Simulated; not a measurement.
Li3Sb

Method: PBEsol, scalar-relativistic; no spin polarisation; PAW, 420 eV, Γ-centred 8×8×8 mesh, 0.05 eV Gaussian smearing. The datasets are the program's generated set soft_2.

```yaml
crystal:
  lattice:
    - [0.00000, 3.24419, 3.24419]
    - [3.24419, 0.00000, 3.24419]
    - [3.24419, 3.24419, 0.00000]
  atoms:
    - { symbol: Li, position: [0.50000, 0.50000, 0.50000] }
    - { symbol: Li, position: [0.25000, 0.25000, 0.25000] }
    - { symbol: Li, position: [0.75000, 0.75000, 0.75000] }
    - { symbol: Sb, position: [0.00000, 0.00000, 0.00000] }
```

The chain of runs began from a cell as deposited in COD, expanded in volume.

The cell is relaxed to zero pressure at this level.

Elastic constants come from the stress of slightly strained cells with relaxed atoms, in GPa, Voigt order xx, yy, zz, yz, xz, xy in the Cartesian frame of the vectors above.

```
48.5 26.4 26.4  0.0  0.0  0.0
26.4 48.5 26.4  0.0  0.0  0.0
26.4 26.4 48.5  0.0  0.0  0.0
 0.0  0.0  0.0 50.3  0.0  0.0
 0.0  0.0  0.0  0.0 50.3  0.0
 0.0  0.0  0.0  0.0  0.0 50.3
```

Task: Work out the Voigt, Reuss and Hill moduli.

Result: Voigt: K = (C11 + C22 + C33 + 2(C12 + C13 + C23))/9 = 34 GPa, G = (C11 + C22 + C33 − C12 − C13 − C23 + 3(C44 + C55 + C66))/15 = 35 GPa. Reuss, from the compliances S = C⁻¹: K = 34 GPa, G = 21 GPa. Hill means: K = 34 GPa, G = 28 GPa.

Task: And Young's modulus, Poisson's ratio, Pugh's ratio and the anisotropy?

Result: E = 9KG/(3K + G) = 65 GPa, ν = (3K − 2G)/(6K + 2G) = 0.18, K/G = 1.22 (under the 1.75 that Pugh's rule, made for metals, takes as the line between brittle and ductile), universal anisotropy index 5G_V/G_R + K_V/K_R − 6 = 3.3. The eigenvalues of C are 22, 22, 50, 50, 50, 101 GPa, all positive.

Task: What sound velocities and Debye temperature follow for a polycrystal?

Result: With a density of 3.467 g/cm³ (mean mass 35.6 u, 17.07 Å³/atom), K = 33.7 and G = 27.70 GPa from the unrounded constants, v_l = √((K + 4G/3)/ρ) = 4510 m/s and v_t = √(G/ρ) = 2830 m/s. The mean [(1/v_l³ + 2/v_t³)/3]^(−1/3) is 3110 m/s, and θ_D = (ħ/k_B)(6π²/V)^(1/3) v_m ≈ 360 K, with V the volume an atom. This is the low-temperature, elastic estimate.

For a cubic crystal three numbers say it all: C11 = 48.5, C12 = 26.4, C44 = 50.3 GPa. K = (C11 + 2C12)/3 = 33.7 GPa. The two shear moduli are C44 and C′ = (C11 − C12)/2 = 11.0 GPa, so Zener's ratio C44/C′ is 4.56: the crystal is stiffest along ⟨111⟩ and softest along ⟨100⟩. The Cauchy pressure C12 − C44 is -24 GPa; pair forces would make it zero if every atom sat on a centre of inversion, which isn't so here, so internal relaxation also enters, and a negative value is usually read as directional bonding.

The equation of state, an independent route, gives B0 = 34 GPa, against 34 GPa here.

 Spin–orbit coupling, which matters for such heavy elements, is left out.

Wall times with 4 atoms in the input, where recorded: PBEsol single point (5 runs), 1.1 to 5.1 s each; PBEsol elastic-constant run, 25 s. They ran on 4 threads (processor not recorded). This isn't a like-for-like benchmark. The program was a development build.
